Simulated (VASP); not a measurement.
# HfS2 under changes of volume

One of the cells (23.620 Å³/atom); the others are scaled copies at fixed shape and fractional positions:

```
Hf S
1.0
     3.66377    0.00000    0.00000
    -1.83188    3.17292    0.00000
     0.00000    0.00000    6.09567
Hf S
1 2
Direct
  0.00000 0.00000 0.00000
  0.33333 0.66667 0.23605
  0.66667 0.33333 0.76395
```

The cell is a database's computed one.

```yaml
Program: VASP 6.6.1
Functional: PBEsol
Potentials_or_basis: VASP PAW PBE potentials, release 64 (Hf_pv, S)
Cutoff: 520 eV
k_mesh: 8 × 8 × 5
Occupations: fermi-dirac, width 0.05 eV
Spin: no spin polarisation
```

```tsv
volume (Å³/atom)	energy over the lowest point (meV/atom)	pressure (GPa)	gap on the mesh (eV)	largest force (eV/Å)
21.768	12.75	4.5	1.06	0.747
22.231	3.13	2.1	1.09	0.455
22.694	0.00	0.0	1.11	0.184
23.620	10.71	-3.7	1.15	0.301
24.084	?	?	?	?
24.547	40.49	-6.6	1.18	0.720
```

**Question.** What does the run at 24.084 Å³/atom give?

**Answer.** Energy over the lowest point 23.46 meV/atom; pressure -5.2 GPa; gap on the mesh 1.17 eV; largest force 0.518 eV/Å.

Worked out: A Birch-Murnaghan fit of order 3 (a polynomial in V^(-2/3)) to the other rows has its minimum at 22.70 Å³/atom with B0 = V·E''(V) = 99 GPa and B' = 4.1 at fixed shape and positions, which overstates the stiffness. It gives 23.47 meV/atom at 24.084 Å³/atom, against the run's 23.46, and -dE/dV = -5.2 GPa, against -5.2. A straight line through the other rows of the gap, of slope 0.984 eV per unit of ln V, gives 1.17 eV, against the run's 1.17.

Energies are extrapolated to zero smearing.

Caveats: the PAW data sets were made with another functional, which shifts forces and pressure a little; spin-orbit coupling is left out, which moves the levels of the heavy elements; an odd mesh through Γ misses points on the zone boundary, where band edges often lie; this functional lacks dispersion, which binds the layers, so the pressure and a relaxed spacing across them are unreliable.

Timing: 6 timed runs behind this (PBEsol equation of state; inputs of 3 atoms) took 40 to 49 s of wall time each (median 45 s), on one MPI rank of Intel Xeon Platinum 8488C (Sapphire Rapids). Launch command: `mpirun -np 1 vasp_std > vasp.out`. The hosts were shared with other jobs.
